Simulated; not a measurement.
# AlNi3C (Pm-3m): reference runs

Aim: a first look at AlNi3C with PBE, on the cell as given and on a disturbed one.

Program: an electronic-structure code. These are calculated values, not measurements. Logs are shortened: lines on timing, memory, paths and dates and some standing lists are left out, and cuts for length are marked.

**1. The crystal as given**

Symmetry: Pm-3m, No. 221, cubic system. The conventional cell has a = 3.761 Å, b = 3.761 Å, c = 3.761 Å, α = 90.00°, β = 90.00°, γ = 90.00°. Ni (site symmetry 4/mmm) is surrounded by 2 C at 1.88 Å. Al (site symmetry m-3m) has 12 Ni at 2.66 Å as nearest neighbours. C (site symmetry m-3m) has 6 Ni at 1.88 Å as nearest neighbours.

The cell comes from a database or a generator and needn't be the stable form of this composition.

**2. Single point, PBE, collinear spin, ferromagnetic start**

Contents of input.yaml:

```yaml
crystal:
  lattice:
    - [3.76114, 0.0, 0.0]
    - [0.0, 3.76114, 0.0]
    - [0.0, 0.0, 3.76114]
  atoms:
    - { symbol: Ni, position: [0.0, 0.0, 0.5], spin: 1.0 }
    - { symbol: Ni, position: [0.0, 0.5, 0.0], spin: 1.0 }
    - { symbol: Ni, position: [0.5, 0.0, 0.0], spin: 1.0 }
    - { symbol: Al, position: [0.5, 0.5, 0.5] }
    - { symbol: C, position: [0.0, 0.0, 0.0] }
hamiltonian:
  xc: pbe
  pseudopotentials: { kind: paw }
magnetization:
  spin_polarized: true
kpoints:
  mp_grid: { grid: [7, 7, 7] }
scf:
  occupations: { method: fermi_dirac, width: 0.05 }
output:
  forces: true
  stress: true
  eigenvalues: true
  write_density: true
  write_potential: true
  elf: true
  volumetric_format: npy
```

Potentials or basis: built-in PAW.

Run with:

```sh
$ dft run input.yaml --threads 2 --pin off --max-ram 5120MiB --backend cpu --events-out ev --progress --plain --runs-dir out
```

Log:

```text
Warning: RAYON_NUM_THREADS=2 ignored (pool sized by the plan → 2); use --threads N
Engine: dft, x86_64-unknown-linux-gnu
Pseudopotentials: kind: paw
Pseudopotential: Ni, paw, valence charge 18, recommended cutoff 420 eV (normal), Ni.paw
Pseudopotential: Al, paw, valence charge 3, recommended cutoff 420 eV (normal), Al.paw
Pseudopotential: C, paw, valence charge 4, recommended cutoff 420 eV (normal), C.paw
Functional definition: PBE
  parameter kappa = 0.804
  parameter beta = 0.06672455060314922
  exchange = pbe_x(kappa = kappa, mu = beta*pi^2/3)
  correlation = pbe_c(beta = beta)
Crystal: 5 atoms, lattice volume = 53.206 Å³
Basis set: ecut = 420 eV, 1021 PW (Γ), exchange–correlation on 54×54×54 points (8 copies of the dense FFT grid, shifted against one another)
Bands: 39, of which v1, the nominal top of the filled ones, is band 31 counted from 1 (30 counted from 0)
Symmetry: 48 space group operations
Space group: Pm-3m (ITA 221), of the structure as read, at distance tolerance 3.8e-5 Å
Magnetic group: BNS 221.92 (UNI 1594), of the structure as read, at distance tolerance 3.8e-5 Å
k-points: 20 of 343
Non-local potential: Ni, projectors of the file, l = 0: 3, l = 1: 2, l = 2: 3, l = 3: 1
Non-local potential: Al, projectors of the file, l = 0: 2, l = 1: 2, l = 2: 1
Non-local potential: C, projectors of the file, l = 0: 2, l = 1: 2, l = 2: 1
PAW form: soft (Blöchl's): semilocal exchange-correlation on the pseudo side does not see the compensation charge
PAW one-centre angular grid: Ni, 590 points (default); XC on 64 Gauss nodes
PAW one-centre angular grid: Al, 110 points (default); XC on 64 Gauss nodes
PAW one-centre angular grid: C, 110 points (default); XC on 64 Gauss nodes
Initial density: superposition of atomic densities (chi_scale 0.1, normalization cell, long waves kept (reshape's long-wave potential 0.00 eV rms))
Starting moments: Σ|m| = 3 μB on 3 of 5 sites
Initial wavefunctions: pseudopotential atomic-orbital guess
Functional: x = pbe(κ = 0.804, μ = 0.2195149727645171), c = pbe(β = 0.06672455060314922)
SCF iter   1: F=—  HF=-18304.076402 eV  |F-HF|=—  |Δ(HF+E_count)|=         —  Δρ=1.00e-1 (↑1.00e-1 ↓8.89e-2)  dr2=3.28e0  dr2_m=3.53e0  M=0.556 μB ∫|m|=0.700 μB  β_m=0.30  ethr=3.10e-3  ⟨swp⟩=5.9  Hψ=5441  notcnv=0
Mixer restart at iter 1: flushing history
preconditioner: auto → Kerker (q_TF=auto, 2.791 Å⁻¹)  [metal: Δε(μ)=0.027 eV  Ē_g=8.179 eV  σ=0.050 eV  W_gap=0.13  n_scr=18 (ndim 8)  ℏωp=31.0 eV  f_vac=0.000  D(μ)=4.15/eV (n_scr^D=56)]
[... 14 lines left out ...]
SCF converged after 11 iterations
Magnetization: -0.0000 μB (30.5000 up, 30.5000 down)
Absolute magnetization: 0.0000 μB (∫|ρ↑−ρ↓|, with the PAW one-centre terms)
Spin contamination: 0.0000 ħ² per cell (⟨S²⟩ above its minimum at these occupations)
Per-site moments (μB) at R_I (Å): [(-6.725300386757191e-7, 0.7757351250000001), (-6.725300381643622e-7, 0.7757351250000001), (-6.725300385693693e-7, 0.7757351250000001), (1.6154119067394465e-7, 1.0970551345841881), (-3.1328186973109627e-8, 0.7757351250000001)]
Free energy (F): -18308.528470 eV
Harris-Foulkes:  -18308.528470 eV  (|F-HF|=5.87e-8)
Internal energy: -18308.516212 eV  (E = F + TS)
E sigma→0 (E₀):  -18308.522341 eV
Entropy (-TS):   -0.012258 eV (-2.452 meV/atom)
Fermi energy:    15.404332 eV
--- Per-component energies (eV) ---
  E_band       = -970.730403
  E_kinetic    = 965.258219
  E_local      = -12843.462135  (includes V_loc(G=0)·N_el)
  E_nonlocal   = 1947.219852
  E_hartree    = 5486.356994
  E_xc         = -344.336000
  E_vxc        = -419.590251  (∫ρ·V_xc dr)
  E_paw        = -5459.281596  (= ΣΔE_a)
  E_vpaw       = -1592.908732  (= ΣTr[D̂ρ^β])
  E_aug_tail   = 0.001622  (compensation charges beyond the density's cutoff)
  E_ewald      = -8060.273168
  E_smearing   = -0.012258  (= −TS)
  E_closure    = -0.000000  (closes the sum)
  Σ components = -18308.528470   (vs F -18308.528470, Δ=0.00e0)
--- Forces (eV/Å), atoms counted from 1 ---
  atom   1  Ni     0.00000000    -0.00000000     0.00000000
  atom   2  Ni     0.00000000    -0.00000000     0.00000000
  atom   3  Ni    -0.00000000    -0.00000000    -0.00000000
  atom   4  Al    -0.00000000    -0.00000000     0.00000000
  atom   5  C     -0.00000000    -0.00000000    -0.00000000
  max |Σ_I F_I| component: 5.23e-29 eV/Å
--- Stress (GPa, compression-positive) ---
        1.739639      -0.000000       0.000000
        0.000000       1.739639       0.000000
        0.000000       0.000000       1.739639
  P = ⅓ Tr σ = 1.7396 GPa (17.396 kbar)
--- Band table (eV; the first three rows and the last of 40) ---
  k-point 0 ↑: bands = ["-88.2011", "-88.1867", "-88.1867", "-48.9996", "-48.9996", "-48.9996", "-48.4106", "-48.4106", "-48.4106", "-48.4025", "-48.4025", "-48.4025", "1.2044", "7.3253", "11.3970", "11.3970", "11.3970", "11.5940", "11.5940", "11.5940", "11.7848", "11.7848", "13.4317", "13.4317", "13.6126", "13.6126", "13.6126", "14.4081", "14.4081", "14.4081", "14.6322", "17.6490", "18.5206", "18.5206", "18.5206", "19.9284", "19.9284", "26.7547", "26.8400"]
  k-point 1 ↑: bands = ["-88.2004", "-88.1873", "-88.1867", "-48.9994", "-48.9994", "-48.9991", "-48.4112", "-48.4103", "-48.4103", "-48.4031", "-48.4031", "-48.4027", "1.3453", "7.3823", "10.5538", "11.0904", "11.0904", "11.6346", "11.8098", "11.8098", "11.8442", "11.9186", "13.4327", "13.5369", "13.5685", "13.6231", "13.6231", "14.4083", "14.5379", "14.5379", "14.5582", "17.6238", "18.2930", "18.6707", "18.6707", "19.9881", "20.9381", "25.3103", "25.3103"]
  k-point 2 ↑: bands = ["-88.1987", "-88.1890", "-88.1867", "-48.9989", "-48.9989", "-48.9980", "-48.4125", "-48.4095", "-48.4095", "-48.4044", "-48.4044", "-48.4029", "1.7078", "7.3227", "9.6941", "10.7572", "10.7572", "11.4506", "11.7335", "11.9350", "11.9350", "12.2732", "13.4156", "13.4273", "13.4618", "13.6172", "13.6172", "14.3491", "14.4086", "14.9023", "14.9023", "17.6892", "18.1583", "18.9886", "18.9886", "20.1770", "22.9211", "23.7917", "23.8302"]
  k-point 19 ↓: bands = ["-88.1919", "-88.1912", "-88.1912", "-49.0641", "-48.9631", "-48.9631", "-48.4380", "-48.4376", "-48.4376", "-48.3789", "-48.3789", "-48.3785", "3.7485", "8.0049", "8.0049", "8.0400", "9.6404", "12.0138", "12.3187", "12.3187", "12.8064", "12.8064", "12.9324", "12.9324", "13.0150", "13.0305", "13.9640", "13.9640", "14.4402", "14.5902", "14.5902", "16.4247", "16.4247", "16.5465", "17.5381", "23.8708", "24.2319", "24.2319", "28.6873"]
```

rho_z.tsv:

```text
# z_ang	rho[e/angstrom^3]	rho_spin[e/angstrom^3]
# format = dft-planar-average/11
# lattice	3.761140000	0.000000000	0.000000000
# lattice	0.000000000	3.761140000	0.000000000
# lattice	0.000000000	0.000000000	3.761140000
# sites	5
# site	28	0.000000000	0.000000000	1.880570000
# site	28	0.000000000	1.880570000	0.000000000
# site	28	1.880570000	0.000000000	0.000000000
# site	13	1.880570000	1.880570000	1.880570000
# site	6	0.000000000	0.000000000	0.000000000
0.000000	3.686513e0	-6.092349e-7
0.139301	3.213230e0	-5.185416e-7
0.278603	2.194292e0	-3.286429e-7
0.417904	1.286019e0	-1.737782e-7
0.557206	7.373089e-1	-9.188351e-8
0.696507	4.638688e-1	-5.718877e-8
[... 19 lines left out ...]
3.482537	2.194292e0	-3.286429e-7
3.621839	3.213230e0	-5.185416e-7
```

v_z.tsv:

```text
# z_ang	v_es[eV]	v_tot_up[eV]	v_tot_dn[eV]
# format = dft-planar-average/11
# xc	pbe
# density_cutoff_ev	1680
# datasets	Ni=:simpson_from_first_knot:soft	Al=:simpson_from_first_knot:soft	C=:simpson_from_first_knot:soft
# lattice	3.761140000	0.000000000	0.000000000
# lattice	0.000000000	3.761140000	0.000000000
# lattice	0.000000000	0.000000000	3.761140000
# sites	5
# site	28	0.000000000	0.000000000	1.880570000
# site	28	0.000000000	1.880570000	0.000000000
# site	28	1.880570000	0.000000000	0.000000000
# site	13	1.880570000	1.880570000	1.880570000
# site	6	0.000000000	0.000000000	0.000000000
0.000000	-5.965816e0	-2.077464e1	-2.077465e1
0.139301	-4.867864e0	-1.949546e1	-1.949546e1
0.278603	-1.863065e0	-1.599549e1	-1.599549e1
0.417904	2.344603e0	-1.106430e1	-1.106430e1
0.557206	6.836761e0	-5.718731e0	-5.718731e0
0.696507	1.053158e1	-1.143882e0	-1.143883e0
[... 19 lines left out ...]
3.482537	-1.863065e0	-1.599549e1	-1.599549e1
3.621839	-4.867864e0	-1.949546e1	-1.949546e1
```

Wall time 9.2 s (2 threads of Intel Xeon at 2.50GHz (Skylake/Cascade Lake), shared host); peak memory 0.43 GiB.

What came out:

- Free energy: -18308.5285 eV
- Pressure: 1.7 GPa
- Band gap on the k mesh: none (metal or under the smearing width)
- Net moment: 0.00 μB per cell
- Absolute moment: 0.00 μB per cell

Caveat: the starting moments weren't kept.

**3. Single point, PBE, collinear spin, ferromagnetic start (atoms moved at random, drawn with an rms of 0.05 Å)**

Contents of input.yaml:

```yaml
crystal:
  lattice:
    - [3.76114, 0.0, 0.0]
    - [0.0, 3.76114, 0.0]
    - [0.0, 0.0, 3.76114]
  atoms:
    - { symbol: Ni, position: [0.007539, -0.00381, 0.507655], spin: 1.0 }
    - { symbol: Ni, position: [-0.005152, 0.496555, 0.007493], spin: 1.0 }
    - { symbol: Ni, position: [0.503672, 0.008993, 0.011919], spin: 1.0 }
    - { symbol: Al, position: [0.498219, 0.496986, 0.494286] }
    - { symbol: C, position: [-0.006388, -0.007811, 0.001122] }
hamiltonian:
  xc: pbe
  pseudopotentials: { kind: paw }
magnetization:
  spin_polarized: true
kpoints:
  mp_grid: { grid: [7, 7, 7] }
scf:
  occupations: { method: fermi_dirac, width: 0.05 }
output:
  forces: true
  stress: true
  eigenvalues: true
```

Potentials or basis: built-in PAW.

Run with:

```sh
$ dft run input.yaml --threads 2 --pin off --max-ram 5120MiB --backend cpu --events-out ev --progress --plain --runs-dir out
```

It took 1.8 min on 2 threads of Intel Xeon at 2.50GHz (Skylake/Cascade Lake), shared host; peak memory 0.8 GiB.

Results (log left out):

```
Free energy            : -18308.5009 eV
Pressure               : 2.0 GPa
Largest force          : 0.668 eV/Å
Band gap on the k mesh : none (metal or under the smearing width)
Net moment             : 0.00 μB per cell
Absolute moment        : 0.00 μB per cell
```

Forces in eV/Å, atoms in the order of the input:
```
Ni  -0.044 -0.025 -0.326
Ni   0.071 -0.121 -0.086
Ni  -0.594 -0.140 -0.126
Al   0.024  0.054  0.226
C    0.543  0.232  0.312
```

Stress tensor (GPa, compression positive):
```
 2.15  0.02 -0.17
 0.02  2.02  0.07
-0.17  0.07  1.95
```

Levels at points of the mesh, in eV from the Fermi level:
Spin up:
```
           k point  band 27  band 28  band 29  band 30  band 31  band 32  band 33  band 34
(0.00, 0.00, 0.00)    -1.79    -1.00    -1.00    -1.00    -0.77     2.23     3.12     3.14
```
Spin down:
| k point | band 27 | band 28 | band 29 | band 30 | band 31 | band 32 | band 33 | band 34 |
| --- | --- | --- | --- | --- | --- | --- | --- | --- |
| (0.00, 0.00, 0.00) | -1.79 | -1.00 | -1.00 | -1.00 | -0.77 | 2.23 | 3.12 | 3.14 |

Caveat: the starting moments weren't kept.
